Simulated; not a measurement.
## Sb-121 fingerprints of the forms of Li3SbS4

Level of theory: DFT, PBE, plane waves and PAW, scalar-relativistic, 420 eV cutoff. Q(Sb-121) = -543.0 mb, I = 5/2. The cells come from the Materials Project (computed, not necessarily observed phases), with the atoms as given. Forces reach 0.3 eV/Å in them. Spin–orbit coupling is left out.

Task: A calculated Sb-121 parameter set reads: |C_Q| = 351 MHz, η = 0.89. Which structure does it belong to?
A. Cc, 16 atoms in the cell run; Sb site: 3 S at 2.40–2.63 Å
B. Pmn2_1, 16 atoms in the cell run; Sb site: 4 S at 2.34–2.35 Å

Result: A. Li3SbS4 in Cc gives |C_Q| = 351 MHz, η = 0.89; there Sb has 3 S at 2.40–2.63 Å. Li3SbS4 in Pmn2_1 gives |C_Q| = 9.65 MHz, η = 0.10; there Sb has 4 S at 2.34–2.35 Å.

Run times: of two timed runs behind this (inputs of 16 atoms), the shorter needed 60 s of wall time and the longer 90 s, on one thread of Arm Neoverse V1 or Arm Neoverse V2. The hosts were shared with other jobs. The program was a development build.
